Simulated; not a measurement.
# TiZn (P1): convergence with wavefunction cutoff

Aim: find how far wavefunction cutoff must go before the results for TiZn settle, at PBEsol. This setting moves, with any that are tied to it; all else stays.

Program: an electronic-structure code. These are calculated values, not measurements. Logs are shortened: lines on timing, memory, paths and dates and some standing lists are left out, and cuts for length are marked.

## 1. The cell of the first run

The typed cell holds 2 atoms: a = 3.124 Å, b = 3.124 Å, c = 3.124 Å, α = 90.00°, β = 90.00°, γ = 90.00°.

The cell comes from a database or a generator and needn't be the stable form of this composition.

The cell isn't the ideal one: atoms moved at random, drawn with an rms of 0.05 Å.

## 2. With wavefunction cutoff 200 eV

Input file input.yaml:

```yaml
crystal:
  lattice:
    - [3.12374757, 0.0, 0.0]
    - [0.0, 3.12374757, 0.0]
    - [0.0, 0.0, 3.12374757]
  atoms:
    - { symbol: Zn, position: [0.002989, 0.018614, -0.012685] }
    - { symbol: Ti, position: [0.516258, 0.503507, 0.502059] }
hamiltonian:
  xc: pbesol
  pseudopotentials: { kind: paw }
kpoints:
  mp_grid: { grid: [6, 6, 6] }
scf:
  occupations: { method: fermi_dirac, width: 0.05 }
output:
  forces: true
  stress: true
  eigenvalues: true
basis:
  ecutwfc: "200 eV"
```

Potentials or basis: built-in PAW.

On the command line:

```sh
$ dft run input.yaml --threads 2 --pin off --max-ram 5632MiB --backend cpu --events-out ev --progress --plain --runs-dir out
```

What it wrote:

```text
Warning: basis.ecutwfc = 200 eV is below the records' recommended 420 eV, and the density's cutoff is lower with it unless basis.ecutrho_ratio is high enough to keep the records' density cutoff: compare with a run at a higher cutoff
Warning: RAYON_NUM_THREADS=2 ignored (pool sized by the plan → 2); use --threads N
Engine: dft, aarch64-unknown-linux-gnu
Pseudopotentials: kind: paw
Pseudopotential: Zn, paw, valence charge 12, recommended cutoff 420 eV (normal), Zn.paw
Pseudopotential: Ti, paw, valence charge 12, recommended cutoff 420 eV (normal), Ti.paw
Functional definition: PBEsol
  exchange = pbesol_x
  correlation = pbesol_c
Crystal: 2 atoms, lattice volume = 30.481 Å³
Basis set: ecut = 200 eV, 179 PW (Γ), exchange–correlation on 30×30×30 points (8 copies of the dense FFT grid, shifted against one another)
Bands: 16, of which v1, the nominal top of the filled ones, is band 12 counted from 1 (11 counted from 0)
Symmetry: 1 space group operations
Space group: P1 (ITA 1), of the structure as read, at distance tolerance 3.1e-5 Å
k-points: 112 of 216 (time reversal used)
Non-local potential: Zn, projectors of the file, l = 0: 2, l = 1: 2, l = 2: 3, l = 3: 1
Non-local potential: Ti, projectors of the file, l = 0: 3, l = 1: 2, l = 2: 3, l = 3: 1
PAW form: soft (Blöchl's): semilocal exchange-correlation on the pseudo side does not see the compensation charge
PAW frozen core: Zn, regenerated for the run's functional, and the local potential with it (the file was generated under x = pbe(κ = 0.804, μ = 0.2195149727645171), c = pbe(β = 0.06672455060314922))
PAW frozen core: Ti, regenerated for the run's functional, and the local potential with it (the file was generated under x = pbe(κ = 0.804, μ = 0.2195149727645171), c = pbe(β = 0.06672455060314922))
PAW one-centre angular grid: Zn, 590 points (default); XC on 64 Gauss nodes
PAW one-centre angular grid: Ti, 590 points (default); XC on 64 Gauss nodes
Initial density: superposition of atomic densities (neutral atoms: chi_scale 0, normalization atom), corrected by the library's trained network
Initial wavefunctions: pseudopotential atomic-orbital guess
Functional: x = pbesol(κ = 0.804, μ = 0.12345679012345678), c = pbesol(β = 0.046)
SCF iter   1: F=—  HF=-5745.182597 eV  |F-HF|=—  |Δ(HF+E_count)|=         —  Δρ=1.03e-1  dr2=1.71e0  ethr=1.77e-3  ⟨swp⟩=4.0  Hψ=7323  notcnv=0
preconditioner: auto → none  [insulator: Δε(μ)=0.263 eV  Ē_g=7.789 eV  σ=0.050 eV  W_gap=0.81  n_scr=6 (ndim 8)  ℏωp=26.9 eV  f_vac=0.000  D(μ)=0.62/eV (n_scr^D=0)  ε∞_Penn≈12.9]
SCF iter   2: F=—  HF=-5743.203140 eV  |F-HF|=—  |Δ(HF+E_count)|=    1.98e0  Δρ=3.43e-2  dr2=2.01e-1  ethr=1.77e-3  ⟨swp⟩=2.0  Hψ=4480  notcnv=0
SCF iter   3: F=—  HF=-5743.089306 eV  |F-HF|=—  |Δ(HF+E_count)|=   1.14e-1  Δρ=1.09e-2  dr2=2.31e-2  ethr=8.37e-4  ⟨swp⟩=2.0  Hψ=3112  notcnv=0
SCF iter   4: F=—  HF=-5743.074528 eV  |F-HF|=—  |Δ(HF+E_count)|=   1.48e-2  Δρ=3.72e-3  dr2=3.11e-3  ethr=9.63e-5  ⟨swp⟩=2.0  Hψ=3576  notcnv=0
SCF iter   5: F=—  HF=-5743.073544 eV  |F-HF|=—  |Δ(HF+E_count)|=   9.84e-4  Δρ=4.94e-4  dr2=5.35e-5  ethr=1.29e-5  ⟨swp⟩=2.0  Hψ=2592  notcnv=0
SCF iter   6: F=—  HF=-5743.073145 eV  |F-HF|=—  |Δ(HF+E_count)|=   3.98e-4  Δρ=6.02e-5  dr2=1.49e-6  ethr=2.23e-7  ⟨swp⟩=2.0  Hψ=2667  notcnv=0
SCF iter   7: F=—  HF=-5743.073145 eV  |F-HF|=—  |Δ(HF+E_count)|=   4.87e-7  Δρ=2.06e-5  dr2=1.51e-7  ethr=4.17e-10  ⟨swp⟩=5.0  Hψ=7676  notcnv=0
SCF iter   8: F=-5743.073145 eV  HF=-5743.073145 eV  |F-HF|=2.64e-11  |Δ(HF+E_count)|=   4.77e-8  Δρ=1.30e-6  dr2=2.68e-10  ethr=4.17e-10  ⟨swp⟩=3.8  Hψ=4955  notcnv=0
SCF 1 converged in 8 iterations: F = -5743.073145 eV  dr2 = 2.68e-10
SCF converged after 8 iterations
Free energy (F): -5743.073145 eV
Harris-Foulkes:  -5743.073145 eV  (|F-HF|=2.64e-11)
Internal energy: -5743.062017 eV  (E = F + TS)
E sigma→0 (E₀):  -5743.067581 eV
Entropy (-TS):   -0.011128 eV (-5.564 meV/atom)
Fermi energy:    12.703935 eV
--- Per-component energies (eV) ---
  E_band       = -123.384068
  E_kinetic    = 424.091088
  E_local      = -2270.395104  (includes V_loc(G=0)·N_el)
  E_nonlocal   = 647.607879
  E_hartree    = 946.011527
  E_xc         = -236.770168
  E_vxc        = -179.629066  (∫ρ·V_xc dr)
  E_paw        = -2839.679012  (= ΣΔE_a)
  E_vpaw       = -637.081157  (= ΣTr[D̂ρ^β])
  E_aug_tail   = -0.000953  (compensation charges beyond the density's cutoff)
  E_ewald      = -2414.864014
  E_core_change = 0.936739  (= ΣΔE_core)
  E_smearing   = -0.011128  (= −TS)
  E_closure    = -0.000000  (closes the sum)
  Σ components = -5743.073145   (vs F -5743.073145, Δ=0.00e0)
--- Forces (eV/Å), atoms counted from 1 ---
  atom   1  Zn     0.08610385    -0.09771510     0.09543498
  atom   2  Ti    -0.08610745     0.09771164    -0.09543011
  max |Σ_I F_I| component: 4.88e-6 eV/Å
--- Stress (GPa, compression-positive) ---
       -4.985783      -0.070739       0.069026
       -0.070739      -4.979022      -0.078658
        0.069026      -0.078658      -4.980419
  P = ⅓ Tr σ = -4.9817 GPa (-49.817 kbar)
--- Band table (eV; the first three rows and the last of 112) ---
  k-point 0: bands = ["-45.7111", "-21.0369", "-21.0353", "-21.0352", "3.3030", "3.3032", "3.8678", "3.8748", "3.8750", "4.3228", "12.3118", "12.3132", "15.4970", "15.4973", "15.4974", "19.4293"]
  k-point 1: bands = ["-45.7089", "-21.2339", "-21.1065", "-21.1051", "3.1770", "3.2955", "3.6478", "3.6522", "3.8909", "4.7919", "12.1449", "12.3034", "14.5851", "14.5900", "15.5187", "17.4782"]
  k-point 2: bands = ["-45.7024", "-21.4017", "-21.2336", "-21.2321", "3.0663", "3.3715", "3.3737", "3.5527", "3.8415", "6.2023", "10.7964", "12.1324", "13.5951", "13.6031", "15.4651", "16.3282"]
  k-point 111: bands = ["-45.6698", "-21.5200", "-21.5174", "-21.5173", "3.1872", "3.1922", "3.1924", "3.5415", "3.5415", "10.5241", "10.5313", "10.5315", "14.8868", "15.5025", "15.5026", "18.5306"]
```

It took 1.6 s on 2 threads of Arm Neoverse V1, shared host; peak memory 0.29 GiB.

What came out:

| Item | Value |
| --- | --- |
| Free energy | -5743.0731 eV |
| Pressure | -5.0 GPa |
| Largest force | 0.161 eV/Å |
| Band gap on the k mesh | none (metal or under the smearing width) |

## 3. With wavefunction cutoff 250 eV

input.yaml, as its differences from that of step 2:

```diff
@@ -20,2 +20,2 @@
 basis:
-  ecutwfc: "200 eV"
+  ecutwfc: "250 eV"
```

Potentials or basis: built-in PAW.

On the command line:

```sh
$ dft run input.yaml --threads 2 --pin off --max-ram 5632MiB --backend cpu --events-out ev --progress --plain --runs-dir out
```

Run time: 1.8 s. Hardware: 2 threads of Arm Neoverse V1, shared host; peak memory 0.31 GiB.

Results:

```
Free energy            : -5752.9576 eV
Pressure               : 1.9 GPa
Largest force          : 0.462 eV/Å
Band gap on the k mesh : none (metal or under the smearing width)
```

## 4. With wavefunction cutoff 300 eV

input.yaml, as its differences from that of step 3:

```diff
@@ -20,2 +20,2 @@
 basis:
-  ecutwfc: "250 eV"
+  ecutwfc: "300 eV"
```

On the command line:

```sh
$ dft run input.yaml --threads 2 --pin off --max-ram 5632MiB --backend cpu --events-out ev --progress --plain --runs-dir out
```

Wall time 1.8 s (2 threads of Arm Neoverse V1, shared host); peak memory 0.33 GiB.

Results:

| Property | Result |
| --- | --- |
| Free energy | -5754.9559 eV |
| Pressure | -2.3 GPa |
| Largest force | 0.435 eV/Å |
| Band gap on the k mesh | none (metal or under the smearing width) |

## 5. With wavefunction cutoff 350 eV

input.yaml, as its differences from that of step 4:

```diff
@@ -20,2 +20,2 @@
 basis:
-  ecutwfc: "300 eV"
+  ecutwfc: "350 eV"
```

On the command line:

```sh
$ dft run input.yaml --threads 2 --pin off --max-ram 5632MiB --backend cpu --events-out ev --progress --plain --runs-dir out
```

It took 2 s on 2 threads of Arm Neoverse V1, shared host; peak memory 0.34 GiB.

What came out:

| Property | Result |
| --- | --- |
| Free energy | -5755.1930 eV |
| Pressure | -2.5 GPa |
| Largest force | 0.403 eV/Å |
| Band gap on the k mesh | none (metal or under the smearing width) |

## 6. With wavefunction cutoff 400 eV

input.yaml, as its differences from that of step 5:

```diff
@@ -20,2 +20,2 @@
 basis:
-  ecutwfc: "350 eV"
+  ecutwfc: "400 eV"
```

Potentials or basis: built-in PAW.

On the command line:

```sh
$ dft run input.yaml --threads 2 --pin off --max-ram 5632MiB --backend cpu --events-out ev --progress --plain --runs-dir out
```

Run time: 2.5 s. Hardware: 2 threads of Arm Neoverse V1, shared host; peak memory 0.35 GiB.

Results (log left out):

* Free energy: -5755.2120 eV
* Pressure: -2.5 GPa
* Largest force: 0.404 eV/Å
* Band gap on the k mesh: none (metal or under the smearing width)

## 7. With wavefunction cutoff 450 eV

input.yaml, as its differences from that of step 6:

```diff
@@ -20,2 +20,2 @@
 basis:
-  ecutwfc: "400 eV"
+  ecutwfc: "450 eV"
```

On the command line:

```sh
$ dft run input.yaml --threads 2 --pin off --max-ram 5632MiB --backend cpu --events-out ev --progress --plain --runs-dir out
```

It took 2.8 s on 2 threads of Arm Neoverse V1, shared host; peak memory 0.36 GiB.

Results (log left out):

```yaml
Free_energy: -5755.2137 eV
Pressure: -2.5 GPa
Largest_force: 0.404 eV/Å
Band_gap_on_the_k_mesh: none (metal or under the smearing width)
```

## 8. With wavefunction cutoff 500 eV

input.yaml, as its differences from that of step 7:

```diff
@@ -20,2 +20,2 @@
 basis:
-  ecutwfc: "450 eV"
+  ecutwfc: "500 eV"
```

On the command line:

```sh
$ dft run input.yaml --threads 2 --pin off --max-ram 5632MiB --backend cpu --events-out ev --progress --plain --runs-dir out
```

Wall time 3.2 s (2 threads of Arm Neoverse V1, shared host); peak memory 0.37 GiB.

It converged, with:

```yaml
Free_energy: -5755.2145 eV
Pressure: -2.5 GPa
Largest_force: 0.404 eV/Å
Band_gap_on_the_k_mesh: none (metal or under the smearing width)
```

## 9. With wavefunction cutoff 600 eV

input.yaml, as its differences from that of step 8:

```diff
@@ -20,2 +20,2 @@
 basis:
-  ecutwfc: "500 eV"
+  ecutwfc: "600 eV"
```

Potentials or basis: built-in PAW.

On the command line:

```sh
$ dft run input.yaml --threads 2 --pin off --max-ram 5632MiB --backend cpu --events-out ev --progress --plain --runs-dir out
```

It took 4.7 s on 2 threads of Arm Neoverse V1, shared host; peak memory 0.4 GiB.

The run converged. Its results:

```yaml
Free_energy: -5755.2150 eV
Pressure: -2.5 GPa
Largest_force: 0.404 eV/Å
Band_gap_on_the_k_mesh: none (metal or under the smearing width)
```

## 10. With wavefunction cutoff 800 eV

input.yaml, as its differences from that of step 9:

```diff
@@ -20,2 +20,2 @@
 basis:
-  ecutwfc: "600 eV"
+  ecutwfc: "800 eV"
```

On the command line:

```sh
$ dft run input.yaml --threads 2 --pin off --max-ram 5632MiB --backend cpu --events-out ev --progress --plain --runs-dir out
```

Wall time 6.6 s (2 threads of Arm Neoverse V1, shared host); peak memory 0.45 GiB.

The run converged. Its results:

- Free energy: -5755.2156 eV
- Pressure: -2.5 GPa
- Largest force: 0.404 eV/Å
- Band gap on the k mesh: none (metal or under the smearing width)

## 11. Summary

```
wavefunction cutoff  energy less the tightest run, at zero smearing (meV/atom)  pressure (GPa)  largest force (eV/Å)  SCF cycles  CPU time (s)  peak memory (GiB)
             200 eV                                                    6072.42           -4.98                 0.161           8             3               0.29
             250 eV                                                    1128.91            1.86                 0.462           7           3.4               0.31
             300 eV                                                     129.84           -2.30                 0.435           6           3.5               0.33
             350 eV                                                      11.27           -2.46                 0.403           6           3.8               0.34
             400 eV                                                       1.80           -2.49                 0.404           6           4.9               0.35
             450 eV                                                       0.91           -2.51                 0.404           6           5.4               0.36
             500 eV                                                       0.51           -2.52                 0.404           6           6.2               0.37
             600 eV                                                       0.26           -2.52                 0.404           6           9.2                0.4
             800 eV                                                       0.00           -2.52                 0.404           6            13               0.45
```

Against the tightest run, the energy stays within 1 meV/atom from 450 eV on; the pressure stays within 0.1 GPa from 350 eV on; the largest force stays within 0.005 eV/Å from 350 eV on. The tightest run that finished is the yardstick and may itself not be fully converged.

Caveats: the PAW data sets come from PBE, with cores solved anew for the run's functional, which leaves a small shift of forces and pressure.
